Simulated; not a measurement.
## 17O NMR of the central transition in YPO4

Cell: a structure deposited in the COD, ions relaxed with PBE at fixed cell.

Space group I4_1/amd:1 (No. 141); a = 6.8817, c = 6.0177 Å.

| site | Wyckoff | site symmetry | x | y | z |
| --- | --- | --- | --- | --- | --- |
| Y | 4a | -4m2 | 0.0000 | 0.5000 | 0.2500 |
| P | 4b | -4m2 | 0.0000 | 0.0000 | 0.5000 |
| O | 16h | .m. | 0.0000 | 0.1760 | 0.3394 |

One atom of each set is listed; the run and its k-mesh use a cell of 12 atoms with edges of 5.72, 5.72, 5.72 Å.

All values are calculated (DFT, PBE, plane waves and PAW, scalar-relativistic, 420 eV cutoff, Γ-centred 5×5×5 k-points, Fermi–Dirac smearing 0.02 eV), not measured.

17O has I = 5/2 and Q = -25.58 mb (Pyykkö 2018); at 35.2 T its Larmor frequency is ν₀ = 203.3 MHz. Only the quadrupole interaction is simulated: positions count from each site's isotropic chemical shift, and J coupling is left out, as are shift anisotropy and dipolar coupling, which fast spinning averages.

Problem. Give C_Q, η, the quadrupolar product P_Q = |C_Q|(1 + η²/3)^½, the second-order isotropic shift and the breadth of the pattern (fast magic-angle spinning) for each O site.

Solution. 

| site | first shell | C_Q (MHz) | η | P_Q (MHz) | δ_QIS (ppm) | breadth (kHz) |
| --- | --- | --- | --- | --- | --- | --- |
| O | 1 P at 1.55 Å, 2 Y at 2.29–2.37 Å | -5.61 | 0.17 | 5.64 | -4.61 | 2.11 |

δ_QIS = −(ν_Q²/30ν₀²)[I(I+1) − 3/4](1 + η²/3) × 10⁶ ppm with ν_Q = 3|C_Q|/[2I(2I−1)]; it falls as 1/B₀² in ppm, and the breadth as 1/B₀ in kHz.

At O V_zz points along its shortest bond, to P (within 4°).

At this cell the principal stresses reach 5 GPa in size with PBE, which can matter for small gradients. Without spin–orbit coupling (the program notes it for Y) the gradients can shift by some per cent, and by up to a factor of two, as the program warns.

Timing: the run behind this (12 atoms in its input) took 26 s on one thread of Arm Neoverse V2. Launch command: `dft run input.yaml --threads 1 --pin off --max-ram 2560MiB --backend cpu --events-out ev --progress --plain --runs-dir out`. The host was shared with other jobs. The program was a development build.
